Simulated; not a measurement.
Debugging an equation of state with a fit of P, space group R-3m (the Python package of the program (0.2.0)).

`eos.py`:
```python
"""Equation of state of P."""

import logging
import sys

import dft
import numpy as np
from scipy.optimize import curve_fit

logging.basicConfig(stream=sys.stdout, format="[%(levelname)s] %(message)s")
logger = logging.getLogger("run")
logger.setLevel(logging.INFO)

vectors0 = np.array([
    [1.725725, 0.996348, 3.12968],
    [-1.725725, 0.996348, 3.12968],
    [0.0, -1.992696, 3.12968],
])
sites = [
    ("P", (0.22708, 0.22708, 0.22708)),
    ("P", (0.77292, 0.77292, 0.77292)),
]


def crystal_on(cell):
    crystal = dft.Crystal(lattice=dft.Lattice.of(cell))
    for symbol, position in sites:
        crystal = crystal.atom(symbol, position)
    return crystal

def vinet(v, e0, v0, b0, b1):
    eta = (v / v0) ** (1 / 3)
    return e0 + 2 * b0 * v0 / (b1 - 1) ** 2 * (2 - (5 + 3 * b1 * (eta - 1) - 3 * eta) * np.exp(-1.5 * (b1 - 1) * (eta - 1)))


def main() -> None:
    # scale the volume, keep shape and fractions
    volumes, energies, pressures = [], [], []
    for scale in np.linspace(0.9, 1.1, 9):
        cell = vectors0 * scale ** (1 / 3)
        base = (
            crystal_on(cell).calculation()
            .functional(dft.Functional.R2SCAN, dispersion="D4")
            .occupations(dft.OccupationsMethod.FIXED)
            .mixing("msr1", preconditioner="kerker_dos")
            .eigensolver("auto", full_accuracy=True)
            .basis(600)
            .kpoints(6, 6, 6)
            .stress()
        )
        report = base.run(threads=1).report
        volumes.append(abs(np.linalg.det(cell)) / len(sites))
        energies.append(report["free_energy_ev"] / len(sites))
        pressures.append(np.trace(report["stress_gpa"]) / 3)
        logger.info(f"V = {volumes[-1]:8.4f} A^3/atom  F = {energies[-1]:.5f} eV/atom  P = {pressures[-1]:8.3f} GPa")

    guess = (min(energies), volumes[int(np.argmin(energies))], 0.5, 4.5)
    (e0, v0, b0, b1), _ = curve_fit(vinet, np.array(volumes), np.array(energies), p0=guess, maxfev=20000)
    logger.info(f"Vinet fit: V0 = {v0:.4f} A^3/atom, B0 = {160.21766 * b0:.1f} GPa, B1 = {b1:.2f}")
    print("largest residual", round(1000 * float(np.abs(vinet(np.array(volumes), e0, v0, b0, b1) - energies).max()), 3), "meV/atom")


if __name__ == "__main__":
    main()
```

Running `python eos.py` prints:
```text
RunWarning: iter 1: σ=0 fill of 5 bands saw a band overlap (occupied 12.5191 eV > unoccupied 11.4883 eV) — on an unconverged iterate often a transient of an unconverged empty band; one that stands at [...]
RunWarning: a fill by count may have filled part of one level: at k-index 31 the highest filled band, 11.567762 eV, and the lowest empty band, 11.567762 eV, stand 3.553e-15 eV apart, within the [...]
RunWarning: the bands overlap at the fill by count (5 filled at each k-point of a channel): the highest filled level, 12.521613 eV at k-index 14, stands 0.9790 eV over the lowest empty one, 11.542661 [...]
[INFO] V =  14.5294 A^3/atom  F = -759.18988 eV/atom  P =   12.594 GPa
[INFO] V =  14.9329 A^3/atom  F = -759.21637 eV/atom  P =    8.526 GPa
[INFO] V =  15.3365 A^3/atom  F = -759.23327 eV/atom  P =    4.973 GPa
[INFO] V =  15.7401 A^3/atom  F = -759.24180 eV/atom  P =    1.873 GPa
[INFO] V =  16.1437 A^3/atom  F = -759.24444 eV/atom  P =   -0.224 GPa
[INFO] V =  16.5473 A^3/atom  F = -759.24083 eV/atom  P =   -2.579 GPa
[INFO] V =  16.9509 A^3/atom  F = -759.23175 eV/atom  P =   -4.571 GPa
[INFO] V =  17.3545 A^3/atom  F = -759.21810 eV/atom  P =   -6.217 GPa
[INFO] V =  17.7581 A^3/atom  F = -759.20077 eV/atom  P =   -7.439 GPa
[INFO] Vinet fit: V0 = 16.0817 A^3/atom, B0 = 96.6 GPa, B1 = 4.59
largest residual 0.43 meV/atom
```
(Warnings from the package without file and line, shortened, repeats left out.)

No error stopped it. What is wrong with the input all the same?

The fault: fixed occupations, though the bands overlap at this level of theory. The correction:

```diff
--- before
+++ after
@@ -43,3 +43,3 @@
             .functional(dft.Functional.R2SCAN, dispersion="D4")
-            .occupations(dft.OccupationsMethod.FIXED)
+            .occupations("fermi_dirac", width=0.05)
             .mixing("msr1", preconditioner="kerker_dos")
```

With that change:

Running `python eos.py` prints:
```text
[INFO] V =  14.5294 A^3/atom  F = -759.21556 eV/atom  P =   10.267 GPa
[INFO] V =  14.9329 A^3/atom  F = -759.23833 eV/atom  P =    7.535 GPa
[INFO] V =  15.3365 A^3/atom  F = -759.25300 eV/atom  P =    4.155 GPa
[INFO] V =  15.7401 A^3/atom  F = -759.25958 eV/atom  P =    1.154 GPa
[INFO] V =  16.1437 A^3/atom  F = -759.25941 eV/atom  P =   -1.121 GPa
[INFO] V =  16.5473 A^3/atom  F = -759.25450 eV/atom  P =   -2.803 GPa
[INFO] V =  16.9509 A^3/atom  F = -759.24501 eV/atom  P =   -4.747 GPa
[INFO] V =  17.3545 A^3/atom  F = -759.23069 eV/atom  P =   -6.591 GPa
[INFO] V =  17.7581 A^3/atom  F = -759.21200 eV/atom  P =   -8.203 GPa
[INFO] Vinet fit: V0 = 15.9688 A^3/atom, B0 = 93.5 GPa, B1 = 4.42
largest residual 0.523 meV/atom
```

These settings explore the input space; cutoff and mesh may be short of convergence. Shape and fractional positions are held along the curve, so the bulk modulus is an upper value where they are free to relax. Dispersion corrections can be off by several per cent in the lattices of metals, and by several GPa in the pressure at a fixed cell. For a metal this k-point mesh is coarse: on a finer one energies can move by several to tens of meV an atom and pressures by half a GPa or more, differences at one mesh by less. Pressure is positive in compression. This isn't the structure that P takes at ambient conditions. Run time: 26 s on 1 thread of Arm Neoverse V2 (shared host), peak memory 0.54 GiB.

(Lines on the test bed's own set-up are left out of the output.)
